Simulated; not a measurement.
In2Pt: what symmetry allows forces and stress to be

```yaml
crystal:
  lattice:
    - [-0.03300, 3.15215, 3.19988]
    - [3.18324, -0.01636, 3.18324]
    - [3.19988, 3.15215, -0.03300]
  atoms:
    - { symbol: In, position: [0.24997, 0.25774, 0.24997] }
    - { symbol: In, position: [0.75325, 0.74390, 0.75325] }
    - { symbol: Pt, position: [0.99677, 0.99836, 0.99677] }
```

Computed with DFT PBE, scalar-relativistic, plane waves, PAW.

Settings: cutoff 420 eV, Γ-centred mesh 10×10×10 on the computed 3-atom cell, Gaussian smearing of 0.10 eV; no spin polarisation.

This distorted cell has space group Cm, with 2 operations.

Task: Without a calculation: in which directions can each atom feel a force?

Result: A force must be left unchanged by every operation that keeps its atom in place, so it lies in the space that those operations leave fixed. Atoms that the group maps onto each other feel forces of one size.
```tsv
atom	site symmetry	operations at the site	equivalent to atom	allowed force (Cartesian)
In1	m	2	1	in the plane normal to (0.71, 0.00, -0.71)
In2	m	2	2	in the plane normal to (0.71, 0.00, -0.71)
Pt3	m	2	3	in the plane normal to (0.71, 0.00, -0.71)
```

That leaves 6 independent force components of 9, tied by 2 conditions that the forces sum to zero, so 4 remain. A relaxation in this cell that keeps the symmetry moves the atoms in these directions alone.

Task: And the stress tensor?

Result: It must be invariant under the point group, which leaves 4 independent components: xx = zz, yz = xy.

Task: Do the computed values obey this?

Result: Yes. Forces (eV/Å):
```
In1 -0.192  0.111 -0.192
In2 -0.007 -0.332 -0.007
Pt3  0.199  0.221  0.199
```

Stress (GPa, compression positive, xx yy zz yz xz xy): 4.31 5.14 4.31 -0.21 1.54 -0.21. The program imposes the same operations on density, forces and stress, so this confirms the analysis and is no independent test of the calculation.

Spin–orbit coupling is left out, which can shift energies with elements as heavy as these.

Time and hardware: the PBE single point behind this (3 atoms in its input) needed 75 s on one thread (processor not recorded). The program was a development build.
